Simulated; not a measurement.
A run of the program is set up as follows.

Contents of input.yaml:

```yaml
crystal:
  lattice:
    - [3.8141374133, 0.0, 0.0]
    - [0.0, 3.8141374133, 0.0]
    - [0.0, 0.0, 3.8141374133]
  atoms:
    - { symbol: Ir, position: [0.5, 0.0, 0.5], spin: 0.6 }
    - { symbol: Ir, position: [0.5, 0.5, 0.0], spin: 0.6 }
    - { symbol: Ir, position: [0.0, 0.5, 0.5], spin: 0.6 }
    - { symbol: Cr, position: [0.0, 0.0, 0.0], spin: 3.0 }
hamiltonian:
  xc: pbe
  pseudopotentials: { kind: paw }
magnetization:
  spin_polarized: true
kpoints:
  mp_grid: { grid: [7, 7, 7] }
scf:
  occupations: { method: fermi_dirac, width: 0.05 }
output:
  forces: true
  stress: true
  eigenvalues: true
  write_density: true
  write_potential: true
  elf: true
  volumetric_format: npy
```

Potentials or basis: built-in PAW.

Command:

```bash
$ dft run input.yaml --threads 2 --pin off --max-ram 5120MiB --backend cpu --events-out ev --progress --plain --runs-dir out
```

(1) Predict the pressure.

(2) Predict the band gap on the k mesh.

(3) Predict the net moment.

Answers

(1) 1.3 GPa.

(2) none (metal or under the smearing width).

(3) 1.10 μB per cell.

Caveat: the starting moments weren't kept.

The PBE single point behind this (4 atoms in its input) needed 4.8 s of wall time on 2 threads of Arm Neoverse V2, with a peak memory of 0.4 GiB. The host was shared, and the program was a development build.
